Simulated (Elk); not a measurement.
**RaF2 in Elk: the effect of functional**

Crystal: RaF2.

```
CELL_PARAMETERS angstrom
0.00000 3.18400 3.18400
3.18400 0.00000 3.18400
3.18400 3.18400 0.00000
ATOMIC_POSITIONS crystal
Ra 0.00000 0.00000 0.00000
F 0.75000 0.75000 0.75000
F 0.25000 0.25000 0.25000
```

Alike in all runs:

| Property | Result |
| --- | --- |
| Program | Elk 11.2.3 (patched build) |
| Task | bands dos |
| Potentials or basis | APW+lo |
| rgkmax | 8 |
| k mesh | 6 × 6 × 6 |
| Occupations | fermi-dirac, width 0.05 eV |
| Spin | no spin polarisation |

```csv
functional,gap on the mesh (eV)
LDA,5.74
PBEsol,5.98
RPBE,?
BLYP,6.16
r2SCAN,5.07
TB-mBJ,9.38
```

Question: What does the run with functional RPBE give?

Answer: gap on the mesh 6.39 eV.

Caveats: spin-orbit coupling is left out, which moves the levels of the heavy elements; this program builds an approximate local potential for meta-GGAs, so gaps lie well below those of generalised Kohn-Sham codes, and volumes and moduli can be off by 1 to 2 % and 10 % (some runs); this is a model potential without an energy functional, so only levels have meaning (some runs).

Runs at the PBE level aren't shown here.

Timing: 6 timed runs behind this (inputs of 3 atoms) needed 15 s to 2.3 min of wall time each (median 20 s), on 4 threads of AMD EPYC 7R13 (Zen 3). Launch command: `OMP_NUM_THREADS=4 elk`. The hosts were shared with other jobs.
